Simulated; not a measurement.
Relaxed (110) slab cut from InGaAs$_{2}$ (space group P-4m2 (No. 115)); the slab's formula is In2Ga2As3, its outer planes InGa (top) and InGa (bottom):

```yaml
crystal:
  lattice:
    - [5.99974, 0.00000, 0.00000]
    - [0.00000, 5.95254, 0.00000]
    - [0.00000, 0.00000, 23.92881]
  atoms:
    - { symbol: In, position: [0.50000, 0.50000, 0.32321] }
    - { symbol: Ga, position: [0.00000, 0.00000, 0.29382] }
    - { symbol: As, position: [0.19810, 0.23560, 0.37515] }
    - { symbol: As, position: [0.80190, 0.76440, 0.37515] }
    - { symbol: In, position: [0.50000, 0.00000, 0.43408] }
    - { symbol: Ga, position: [0.00000, 0.50000, 0.44071] }
    - { symbol: As, position: [0.23896, 0.75000, 0.50000] }
    - { symbol: As, position: [0.76104, 0.25000, 0.50000] }
    - { symbol: In, position: [0.50000, 0.50000, 0.56592] }
    - { symbol: Ga, position: [0.00000, 0.00000, 0.55929] }
    - { symbol: As, position: [0.19810, 0.26440, 0.62485] }
    - { symbol: As, position: [0.80190, 0.73560, 0.62485] }
    - { symbol: In, position: [0.50000, 0.00000, 0.67679] }
    - { symbol: Ga, position: [0.00000, 0.50000, 0.70618] }
```

These are results of an electronic-structure code, DFT PBE, scalar-relativistic, plane waves, PAW, not measurements. Cutoff 420 eV; k points 6×6×1 on the computed 14-atom cell (Γ-centred); Gaussian smearing, width 0.10 eV; no spin polarisation. A dipole correction removes the field between periodic images along c.

The potential is the smooth part; its values at the atoms depend on the PAW datasets.

Problem. How does the plane-averaged electrostatic potential energy of an electron run along c, counted from the Fermi level?

Solution.
```tsv
z (Å)	V (eV)
2.09	4.05
2.39	4.05
2.69	4.05
2.99	4.05
3.29	4.04
3.59	4.04
3.89	4.04
4.19	4.03
4.49	4.02
4.79	3.99
5.08	3.93
5.38	3.81
5.68	3.57
5.98	3.07
6.28	2.03
6.58	0.73
6.88	-0.65
7.18	-2.10
7.48	-2.82
7.78	-2.62
8.08	-2.46
8.38	-2.53
8.67	-1.25
8.97	-0.39
9.27	-0.96
9.57	-2.08
9.87	-2.63
10.17	-3.10
10.47	-3.30
10.77	-2.89
11.07	-2.27
11.37	-1.80
11.67	-0.75
11.96	-0.11
12.26	-0.75
12.56	-1.80
12.86	-2.27
13.16	-2.89
13.46	-3.30
13.76	-3.10
14.06	-2.63
14.36	-2.08
14.66	-0.96
14.96	-0.39
15.25	-1.25
15.55	-2.53
15.85	-2.46
16.15	-2.62
16.45	-2.82
16.75	-2.10
17.05	-0.65
17.35	0.73
17.65	2.03
17.95	3.07
18.25	3.57
18.54	3.81
18.84	3.93
19.14	3.99
19.44	4.02
19.74	4.03
20.04	4.04
20.34	4.04
20.64	4.04
20.94	4.05
21.24	4.05
21.54	4.05
21.84	4.05
```

The vacuum level lies 4.05 eV above the Fermi level.

Cost: 1 run of about 34 core-minutes, on Intel Xeon Platinum 8259CL (Skylake/Cascade Lake) (shared hosts).